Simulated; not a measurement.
**GeS2: further runs on the relaxed cell**

The task here is to estimate one member of a computed series from the others.

Computed with an electronic-structure code (DFT PBEsol+D3(BJ), scalar-relativistic, plane waves, PAW, unless a step's input says otherwise).

### Starting point

Symmetry: P4_2/nmc, No. 137, tetragonal system. The conventional cell has a = 3.450 Å, b = 3.450 Å, c = 10.332 Å, α = 90.00°, β = 90.00°, γ = 90.00°. Around Ge (site symmetry -4m2) lie 4 S at 2.23 Å. Around S (site symmetry 2mm) lie 2 Ge at 2.23 Å.

Coordinates:

```
CELL_PARAMETERS angstrom
3.44965 0.00000 0.00000
0.00000 3.44965 0.00000
0.00000 0.00000 10.33200
ATOMIC_POSITIONS crystal
Ge 0.00000 0.00000 0.50000
Ge 0.50000 0.50000 0.00000
S 0.00000 0.50000 0.86253
S 0.00000 0.50000 0.36253
S 0.50000 0.00000 0.63747
S 0.50000 0.00000 0.13747
```

It goes back to an entry of the Materials Project, which need not be the stable form.

This cell was relaxed beforehand with the same method: volume 20.49 Å³/atom, gap on the mesh 1.06 eV.

The first run:

input.yaml reads:

```yaml
crystal:
  lattice:
    - [3.4148007565, 0.0, 0.0]
    - [0.0, 3.4148007565, 0.0]
    - [0.0, 0.0, 10.2276314463]
  atoms:
    - { symbol: Ge, position: [0.0, 0.0, 0.5] }
    - { symbol: Ge, position: [0.5, 0.5, 0.0] }
    - { symbol: S, position: [0.0, 0.5, 0.8625303505] }
    - { symbol: S, position: [0.0, 0.5, 0.3625303505] }
    - { symbol: S, position: [0.5, 0.0, 0.6374696495] }
    - { symbol: S, position: [0.5, 0.0, 0.1374696495] }
basis:
  ecutwfc: 420
kpoints:
  mp_grid: { grid: [8, 8, 4] }
hamiltonian:
  xc: pbesol
  dispersion: d3bj
scf:
  occupations: { method: gaussian, width: 0.02 }
output:
  forces: true
  stress: true
  eigenvalues: true
relax:
  adjacent_minimum: "off"
  f_tol: 0.01
  max_steps: 30
  cell: { stress_tol: 0.1, fix: [volume] }
```

Started as:

```console
$ dft run input.yaml --threads 1 --pin off --max-ram 2560MiB --backend cpu --events-out ev --progress --plain --runs-dir out
```

Steps of the session up to this table: The cell scaled to 0.97 of its volume; Point at V/V0 = 1.03; Volume × 0.94; Volume × 1.06; Volume × 0.91; Point at V/V0 = 1.10; The cell scaled to 0.88 of its volume.

One of the session's tables, all rows but one given; the rest of the session is left out.

It belongs to the step «Equation of state». 

```
volume (Å³/atom)  energy above the lowest point (meV/atom)  pressure (GPa)  gap on the mesh (eV)
          18.033                                      47.6            7.40                  1.18
          18.648                                      24.4            4.85                  1.18
          19.262                                       9.8            2.82                  1.14
          19.877                                         ?               ?                     ?
          20.492                                       0.0            0.02                  1.06
          21.107                                       1.7           -0.83                  1.03
          21.721                                       6.2           -1.43                  1.01
          22.541                                      15.0           -1.92                  1.01
```

**Question.** Estimate the row for volume (Å³/atom) = 19.877.

Worked estimate for «energy above the lowest point (meV/atom)». A straight line through the neighbours (19.262, 9.8) and (20.492, 0.0) gives 9.8 + (0.0 − 9.8) × (19.877 − 19.262) / (20.492 − 19.262) = 4.9; a parabola fitted to 4 rows on both sides gives 2.2.

**Answer.** energy above the lowest point (meV/atom): 2.3; pressure (GPa): 1.24; gap on the mesh (eV): 1.10. In «energy above the lowest point (meV/atom)» the line misses by +2.6 and the parabola by -0.1.

Wall-clock times with 6 atoms in the input, where recorded: PBEsol+D3(BJ) cell relaxation, 23 s; PBEsol+D3(BJ) fixed-volume relaxation (7 runs), 37 to 53 s each. They ran on one thread of Arm Neoverse V1. Each time covers all that its run computed. The hosts were shared with other jobs. The program was a development build.
